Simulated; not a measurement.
CdAu₃, DFT, LDA, all-electron LAPW, scalar-relativistic, run on 1 thread of Arm Neoverse V1 on a shared host.

The geometry is COD entry 1510485, unchecked; take it as a test cell. The listed cell was then made from it by scaling, straining or moving an atom.

Command: `dft run input.yaml --threads 1 --pin off --max-ram 4096MiB --backend cpu --events-out ev --progress --plain --runs-dir out`

```yaml
crystal:
  lattice:
    - [4.111, 0.0, 0.0]
    - [0.0, 4.111, 0.0]
    - [0.0, 0.0, 4.17433]
  atoms:
    - { symbol: Cd, position: [0.0, 0.0, 0.0] }
    - { symbol: Au, position: [0.0, 0.5, 0.5] }
    - { symbol: Au, position: [0.5, 0.0, 0.5] }
    - { symbol: Au, position: [0.5, 0.5, 0.0] }
kpoints:
  mp_grid: { grid: [9, 9, 9] }
  band_path:
    path:
      - [0.0, 0.0, 0.0]
      - [0.0, 0.5, 0.0]
      - [0.5, 0.5, 0.0]
      - [0.0, 0.0, 0.0]
      - [0.0, 0.0, 0.5]
      - [0.0, 0.5, 0.5]
      - [0.5, 0.5, 0.5]
      - [0.0, 0.0, 0.5]
      - [0.0, 0.5, 0.0]
    npoints: 5
scf:
  occupations: { method: fermi_dirac, width: 0.05 }
hamiltonian:
  xc: lda
  pseudopotentials: { kind: all_electron, lapw: { basis_error: 0.0005 } }
output:
  forces: true
  stress: true
  eigenvalues: true
```

Task: How large is the problem that the program sets up?

Result: 75 irreducible k-points, 707 plane waves at Γ, 90 bands.

Task: Estimate the wall time and the peak memory.

Result: 3.9 min of wall time for 8 SCF iterations, with a peak of 1.2 GiB. Times on shared machines scatter by tens of per cent.
